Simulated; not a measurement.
## AlAs under changes of volume

One of the cells (18.577 Å³/atom); the others are scaled copies at fixed shape and fractional positions:

```
CELL_PARAMETERS angstrom
0.00000 2.64846 2.64846
2.64846 0.00000 2.64846
2.64846 2.64846 0.00000
ATOMIC_POSITIONS crystal
As 0.00000 0.00000 0.00000
Al 0.50000 0.50000 0.50000
```

Measurements of this composition are mostly on another form, of space group No. 216.

| Item | Value |
| --- | --- |
| Program | unnamed code |
| Functional | HSE06 |
| Potentials or basis | built-in PAW |
| Cutoff | 420 eV (not typed: the program's choice for these potentials) |
| k mesh | 6 × 6 × 6 |
| Occupations | fermi-dirac, width 0.05 eV |
| Spin | no spin polarisation |

| volume (Å³/atom) | energy over the lowest point (meV/atom) | pressure (GPa) |
| --- | --- | --- |
| 17.462 | ? | ? |
| 17.834 | 2.44 | 1.9 |
| 18.206 | 0.00 | 0.0 |
| 18.577 | 1.74 | -1.7 |
| 18.949 | 7.30 | -3.3 |
| 19.320 | 16.33 | -4.7 |
| 19.692 | 28.51 | -5.9 |

Task: What does the run at 17.462 Å³/atom give?

Result: Energy over the lowest point 9.42 meV/atom; pressure 4.1 GPa.

Worked out: A Birch-Murnaghan fit of order 3 (a polynomial in V^(-2/3)) to the other rows has its minimum at 18.23 Å³/atom with B0 = V·E''(V) = 88 GPa and B' = 3.7. It gives 9.52 meV/atom at 17.462 Å³/atom, against the run's 9.42, and -dE/dV = 4.1 GPa, against 4.1.

Energies are extrapolated to zero smearing.

Caveats: the PAW data sets come from PBE, with cores solved anew for the run's functional, which leaves a small shift of forces and pressure; the thresholds are loose for stress.

Timing: 7 timed runs behind this (HSE06 single point; inputs of 2 atoms) took 8.9 to 10 s of wall time each (median 9.3 s), on one NVIDIA H100 GPU, with 2 threads of AMD EPYC 7R13 (Zen 3). The hosts were shared, and the program was a development build.
